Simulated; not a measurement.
# SiO$_{2}$: frozen normal mode

Theory: DFT PBE, scalar-relativistic, plane waves, PAW. Settings: plane waves to 420 eV, k-mesh 6×6×4 (Γ-centred), Gaussian smearing 0.05 eV. No spin polarisation. Energies are free energies at this smearing, counted from the undisturbed cell; pressure is positive in compression.

The starting cell (relaxed at this level):

```
Si O
1.0
     4.34600   -2.50905    0.00010
     4.34600    2.50905    0.00010
     0.00012    0.00000    5.50735
Si O
3 6
Direct
  0.47612 0.00012 0.16667
  0.52368 0.47632 0.50000
  0.99988 0.52388 0.83333
  0.25617 0.58566 0.70582
  0.84177 0.41448 0.62752
  0.58552 0.15823 0.37248
  0.15799 0.25643 0.03921
  0.41434 0.74383 0.29418
  0.74357 0.84201 0.96079
```

A zone-centre mode of this cell is frozen in: each atom moves by x times its row below, so x is the largest displacement.
```
atom ux uy uz
 Si1  -0.220   0.175   0.006
 Si2  -0.424   0.158   0.086
 Si3  -0.336   0.341  -0.100
  O4   0.630  -0.439  -0.619
  O5   0.712  -0.320   0.625
  O6   0.258   0.194   0.265
  O7  -0.105  -0.457   0.361
  O8   0.247   0.259  -0.271
  O9  -0.023  -0.421  -0.347
```

Task: Over the sampled range (-0.1200 to 0.1200), is the undisturbed cell the lowest point?

Result: Yes, every other sampled point lies higher. The harmonic wavenumber of this mode is 1029 cm⁻¹ (no LO–TO term).

Task: Does the gap on the k-mesh survive along the scan?

Result: It is 5.69 eV in the undisturbed cell and stays between 5.65 and 5.69 eV.

The scan:

```
  x (Å)  ΔE (meV/cell)
-0.1200         1859.5
-0.0900         1022.3
-0.0600          446.8
-0.0300          110.5
 0.0000            0.0
 0.0300          110.3
 0.0600          444.9
 0.0900         1015.6
 0.1050         1395.6
 0.1200         1842.9
```

Cost: 10 of the runs behind this (PBE single point; inputs of 9 atoms) took 7.1 to 21 s of wall time each (median 15 s), on 2 threads of Arm Neoverse V1 or Arm Neoverse V2. Launch command: `dft run input.yaml --threads 2 --pin off --max-ram 5120MiB --backend cpu --events-out ev --progress --plain --runs-dir out`. The hosts were shared, and the program was a development build.
